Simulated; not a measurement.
# A run on BaTiO3 with Sn replacing Ti

```yaml
crystal:
  lattice:
    - [-4.006, 4.006, 4.006]
    - [4.006, -4.006, 4.006]
    - [4.006, 4.006, -4.006]
  atoms:
    - { symbol: Ba, position: [0.5, 0.5, 0.5] }
    - { symbol: Ba, position: [0.0, 0.0, 0.5] }
    - { symbol: Ba, position: [0.0, 0.5, 0.0] }
    - { symbol: Ba, position: [0.5, 0.0, 0.0] }
    - { symbol: Sn, position: [0.0, 0.0, 0.0] }
    - { symbol: Ti, position: [0.5, 0.5, 0.0] }
    - { symbol: Ti, position: [0.5, 0.0, 0.5] }
    - { symbol: Ti, position: [0.0, 0.5, 0.5] }
    - { symbol: O, position: [0.0, 0.25, 0.25] }
    - { symbol: O, position: [0.5, 0.75, 0.25] }
    - { symbol: O, position: [0.5, 0.25, 0.75] }
    - { symbol: O, position: [0.0, 0.75, 0.75] }
    - { symbol: O, position: [0.25, 0.0, 0.25] }
    - { symbol: O, position: [0.75, 0.5, 0.25] }
    - { symbol: O, position: [0.75, 0.0, 0.75] }
    - { symbol: O, position: [0.25, 0.5, 0.75] }
    - { symbol: O, position: [0.25, 0.25, 0.0] }
    - { symbol: O, position: [0.75, 0.75, 0.0] }
    - { symbol: O, position: [0.75, 0.25, 0.5] }
    - { symbol: O, position: [0.25, 0.75, 0.5] }
kpoints:
  mp_grid: { grid: [3, 3, 3] }
scf:
  occupations: { method: fermi_dirac, width: 0.01 }
  max_iter: 80
hamiltonian:
  xc: pbe
  pseudopotentials: { kind: paw }
  hubbard: { sites: [{ species: Sn, l: f, u_eff: 30.0 }] }
output:
  forces: true
  stress: true
  populations: true
  efg:
    quadrupole_moments_barn: { Ba: 0.236, Sn: -0.132, Ti: 0.247, O: -0.02558 }
    contact_densities: true
```

The quadrupole moment typed for Sn is that of the 23.9 keV Mössbauer state of ¹¹⁹Sn; the ground state has I = 1/2 and no quadrupole moment.

```sh
dft run input.yaml --threads 1 --pin off --max-ram 3072MiB --backend cpu --events-out ev --progress --plain --runs-dir out
```

Question: Does this calculation finish, and if not, why?

Answer: The program refused the input. The input holds a U on a shell that isn't there. The program says:

```
Error: inconsistent input (hamiltonian.hubbard.sites[].l, hamiltonian.hubbard.sites[].shell): the file of Sn doesn't list 4f, and it can't be added: PBE doesn't bind the shell 4f of the free atom, whose level lies at +1.05 eV. Type an atom or ion with it (hamiltonian.pseudopotentials.projection_atoms), take another file or name another shell
```

Against a sound input the change was `hamiltonian.hubbard`: not typed → {sites: [{species: Sn, l: f, u_eff: 30.0}]}; `scf.max_iter`: not typed → 80.

With the sound settings the run converges and gives V_zz (10²¹ V/m²) Ba 1.03 (η 0.00), Ti 0.61 (η 0.00), O9 5.96 (η 0.00), O10 2.54 (η 0.00), and under 0.004 at the other sites; a site carries the number of its first atom in the input. The defect repeats with the cell of 20 atoms, so it feels its images: sites between two images don't show the values beside a lone defect, and zeros or small values of η there can come from the images' arrangement. O carries a gradient in the pure host already, so the values there aren't the defect's effect alone. This high-symmetry form of BaTiO3 is unstable when cold, to polar off-centring of Ti. The symmetry of the cell holds that distortion back, wholly or in part, and it would change the field gradients, the more the larger the distortion. Without spin–orbit coupling (the program notes it for Ba and Sn) the gradients can shift by some per cent, and by up to a factor of two, as the program warns. The cell keeps the host's lattice, where the PBE pressure is 7 GPa. The neighbours have not yet relaxed around the defect (largest force 1.9 eV/Å), so a real crystal will differ.
